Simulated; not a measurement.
# TaRu: stress in a strained cell

Aim: deform TaRu (z strained by +1 % at fixed volume) and compute stress, forces and field gradients with LAPW, PAW and all-electron datasets made for the crystal.

Program: an electronic-structure code. Level of theory: DFT PBE, scalar-relativistic. These are calculated values, not measurements.

### Step 1. The structure to begin with

The structure is tetragonal, space group P4/mmm (No. 123). The conventional cell has a = 3.053 Å, b = 3.053 Å, c = 3.389 Å, α = 90.00°, β = 90.00°, γ = 90.00°. Ta (site symmetry 4/mmm) is surrounded by 8 Ru at 2.74 Å and 4 Ta at 3.05 Å. Ru (site symmetry 4/mmm) is surrounded by 8 Ta at 2.74 Å and 4 Ru at 3.05 Å.

As a file:

```
Ta Ru
1.0
     3.05300    0.00000    0.00000
     0.00000    3.05300    0.00000
     0.00000    0.00000    3.38900
Ta Ru
1 1
Direct
  0.50000 0.50000 0.50000
  0.00000 0.00000 0.00000
```

Atoms are numbered in the order of the input: Ta1, Ru2.

### Step 2. After the deformation

Space group P4/mmm before, P4/mmm after.

### Step 3. Full-potential LAPW

input.yaml reads:

```yaml
crystal:
  lattice:
    - [3.0378485417, 0.0, 0.0]
    - [0.0, 3.0378485417, 0.0]
    - [0.0, 0.0, 3.42289]
  atoms:
    - { symbol: Ta, position: [0.5, 0.5, 0.5] }
    - { symbol: Ru, position: [0.0, 0.0, 0.0] }
kpoints:
  mp_grid: { grid: [11, 11, 10] }
scf:
  occupations: { method: fermi_dirac, width: 0.05 }
hamiltonian:
  xc: pbe
  pseudopotentials: { kind: all_electron, lapw: { basis_error: 0.0005 } }
output:
  forces: true
  stress: true
  eigenvalues: true
```

The log of the run, shortened:

```text
LAPW: plane waves up to 8.798 Å⁻¹, error target 5.0e-4 eV per atom; small_component_spin mean_spin; Ru in spheres of 1.339 Å, 32 of its electrons in bands, Dirac shells []; Ta in spheres of 1.408 Å, 43 of its electrons in bands, Dirac shells []
[...]
Pseudopotentials: kind: all_electron
Pseudopotential: Ta, LAPW, valence charge 43, Koelling and Harmon's equation, gaussian nucleus
Pseudopotential: Ru, LAPW, valence charge 32, Koelling and Harmon's equation, gaussian nucleus
Functional definition: PBE
[...]
Crystal: 2 atoms, lattice volume = 31.588 Å³
Basis set: ecut = 294.93913460259336 eV, 381 PW (Γ), exchange–correlation at level 2
Bands: 45, of which v1, the nominal top of the filled ones, is band 38 counted from 1 (37 counted from 0)
Symmetry: 16 space group operations
Space group: P4/mmm (ITA 123), of the structure as read, at distance tolerance 3.2e-5 Å
k-points: 126 of 1210
[...]
SCF iter   1: F=—  HF=-547865.819165 eV  |F-HF|=—  |Δ(HF+E_count)|=         —  Δρ=5.48e-2  dr2=9.74e-1  ethr=1.30e-3  ⟨swp⟩=2.1  Hψ=33904  notcnv=0
[...]
the basis was enlarged: its passes take 649.3 KiB over the memory plan, 1 of 1 planned eigensolver slots
[...]
SCF iter  12: F=-547864.900500 eV  HF=-547864.900500 eV  |F-HF|=6.48e-8  |Δ(HF+E_count)|=   8.73e-9  Δρ=1.15e-5  dr2=6.83e-8  ethr=4.29e-10  ⟨swp⟩=2.0  Hψ=16767  notcnv=0
[...]
SCF converged after 12 iterations
Free energy (F): -547864.900500 eV
[...]
E sigma→0 (E₀):  -547864.891316 eV
Entropy (-TS):   -0.018369 eV (-9.184 meV/atom)
Fermi energy:    25.878560 eV
[...]
--- Forces (eV/Å), atoms counted from 1 ---
  atom   1  Ta    -0.00000000     0.00000000     0.00000000
  atom   2  Ru    -0.00000000    -0.00000000     0.00000000
[...]
--- Stress (GPa, compression-positive) ---
        3.749694       0.000000       0.000000
        0.000000       3.749694       0.000000
        0.000000       0.000000       3.147715
  P = ⅓ Tr σ = 3.5490 GPa (35.490 kbar)
--- Band table (eV; the first three rows and the last of 126) ---
[...]
```

Run time: 68 s. Hardware: 1 thread, shared host.

Result: pressure 3.55 GPa; no gap.

### Step 4. PAW with frozen cores

input.yaml: that of step 3 with these lines changed.

```diff
@@ -14,3 +14,3 @@
   xc: pbe
-  pseudopotentials: { kind: all_electron, lapw: { basis_error: 0.0005 } }
+  pseudopotentials: { kind: paw }
 output:
@@ -19 +19,2 @@
   eigenvalues: true
+  efg: { contact_densities: true }
```

The log of the run, shortened:

```text
Ru, Ta: output.efg is read without spin–orbit coupling, which moves field gradients at and beside such atoms by some per cent and up to a factor of two; PAW files take it under magnetization.noncollinear and magnetization.spin_orbit
[...]
Pseudopotentials: kind: paw
Pseudopotential: Ta, paw, valence charge 13, recommended cutoff 420 eV (normal)
Pseudopotential: Ru, paw, valence charge 16, recommended cutoff 420 eV (normal)
Functional definition: PBE
[...]
Crystal: 2 atoms, lattice volume = 31.588 Å³
Basis set: ecut = 420 eV, 611 PW (Γ), exchange–correlation on 48×48×48 points (8 copies of the dense FFT grid, shifted against one another)
Bands: 19, of which v1, the nominal top of the filled ones, is band 15 counted from 1 (14 counted from 0)
Symmetry: 16 space group operations
Space group: P4/mmm (ITA 123), of the structure as read, at distance tolerance 3.2e-5 Å
k-points: 126 of 1210
[...]
  atom   1  Ta     0.00000000     0.00000000     0.00000000
  atom   2  Ru    -0.00000000    -0.00000000     0.00000000
[...]
--- Stress (GPa, compression-positive) ---
        3.677497       0.000000       0.000000
        0.000000       3.677497       0.000000
        0.000000       0.000000       3.033938
  P = ⅓ Tr σ = 3.4630 GPa (34.630 kbar)
--- PAW observables at the nuclei: V_zz in 10²¹ V/m², potentials from the cell's mean, atoms counted from 1 ---
  atom   1  Ta V_zz =    +1.961892   η = 0.0000   by run symmetry: allowed
            electrostatic potential = -14501.419617 V   contact ρ = 8154579.198607 e/Å³
  atom   2  Ru V_zz =    +2.191027   η = 0.0000   by run symmetry: allowed
            electrostatic potential = -6805.709161 V   contact ρ = 719496.792063 e/Å³
--- Band table (eV; the first three rows and the last of 126) ---
  k-point 0: bands = ["-51.4718", "-46.9521", "-21.4755", "-21.4263", "-21.4263", "-13.3913", "-13.2321", "-13.2321", "12.7938", "15.5932", "15.8478", "19.0851", "19.0851", "20.0392", "21.7829", "23.2813", "25.7878", "25.8993", "25.8993"]
[...]
```

It took 5.7 s on 1 thread, shared host.

This run gives: pressure 3.46 GPa; no gap; Vzz Ta1 1.96 (η = 0.00), Ru2 2.19 (η = 0.00) (10²¹ V/m²).

### Step 5. All-electron PAW on datasets made for the crystal

input.yaml: that of step 4 with these lines changed.

```diff
@@ -14,3 +14,3 @@
   xc: pbe
-  pseudopotentials: { kind: paw }
+  pseudopotentials: { kind: all_electron, datasets: crystal }
 output:
```

The log of the run, shortened:

```text
[...]
band count auto-derived: 21 (N_el = 29.0; filled up to band 15; 19 by the electrons, moments and atoms)
Ru, Ta: output.efg is read without spin–orbit coupling, which moves field gradients at and beside such atoms by some per cent and up to a factor of two; PAW files take it under magnetization.noncollinear and magnetization.spin_orbit
[...]
Pseudopotentials: kind: all_electron
Pseudopotential: Ta, paw, valence charge 27, recommended cutoff 260 eV (normal), Koelling and Harmon's equation, gaussian nucleus
Pseudopotential: Ru, paw, valence charge 16, recommended cutoff 260 eV (normal), Koelling and Harmon's equation, gaussian nucleus
Functional definition: PBE
[...]
Crystal: 2 atoms, lattice volume = 31.588 Å³
Basis set: ecut = 260 eV, 277 PW (Γ), exchange–correlation on 32×32×40 points (8 copies of the dense FFT grid, shifted against one another)
[...]
--- Stress (GPa, compression-positive) ---
        3.750053       0.000000       0.000000
        0.000000       3.750053       0.000000
        0.000000       0.000000       3.148403
  P = ⅓ Tr σ = 3.5495 GPa (35.495 kbar)
  It holds what live shells' own plane waves past their cutoff add
--- PAW observables at the nuclei: V_zz in 10²¹ V/m², potentials from the cell's mean, atoms counted from 1 ---
  atom   1  Ta V_zz =    +1.852631   η = 0.0000   by run symmetry: allowed
            electrostatic potential = -14501.342678 V   contact ρ = 8150719.225699 e/Å³
  atom   2  Ru V_zz =    +2.329102   η = 0.0000   by run symmetry: allowed
            electrostatic potential = -6805.862003 V   contact ρ = 719532.005144 e/Å³
--- Band table (eV; the first three rows and the last of 126) ---
  k-point 0: bands = ["-46.9922", "-42.4782", "-16.9951", "-16.9459", "-16.9459", "-8.9177", "-8.7600", "-8.7600", "17.2702", "20.0731", "20.3275", "23.5638", "23.5638", "24.5175", "26.2620", "27.7605", "30.2663", "30.3781", "30.3781"]
[...]
```

It took 45 s on 1 thread, shared host.

Result: pressure 3.55 GPa; no gap; Vzz Ta1 1.85 (η = 0.00), Ru2 2.33 (η = 0.00) (10²¹ V/m²).

### Step 6. Stress and forces compared

Stress (GPa, compression positive):

```tsv
method	xx	yy	zz	yz	xz	xy
LAPW	3.75	3.75	3.15	0.00	0.00	0.00
PAW	3.68	3.68	3.03	0.00	0.00	0.00
crystal datasets	3.75	3.75	3.15	0.00	0.00	0.00
```

| method | pressure (GPa) | Vzz Ta1 (10²¹ V/m²) | Vzz Ru2 (10²¹ V/m²) | SCF cycles, all passes | time |
| --- | --- | --- | --- | --- | --- |
| LAPW | 3.55 | – | – | 12 | 68 s |
| PAW | 3.46 | 1.96 | 2.19 | 6 | 5.7 s |
| crystal datasets | 3.55 | 1.85 | 2.33 | 10 | 45 s |

### Step 7. Summary of results

| quantity | value |
| --- | --- |
| pressure | LAPW 3.55, PAW 3.46, crystal datasets 3.55 GPa |
| largest shear or deviatoric stress (LAPW) | 0.40 GPa |

In words: The largest part of the stress beyond the pressure is 0.40 GPa in size, in the zz component; the atoms are carried along and not relaxed. No run of the undeformed cell stands beside it, so the pressure holds what the given cell had before the change. PAW: stress within 0.11 GPa of LAPW. Crystal datasets: stress within 0.01 GPa of LAPW. Spin-orbit coupling is left out, though the cell holds Ta; in elements this heavy it can shift bands and gaps by tenths of an eV.
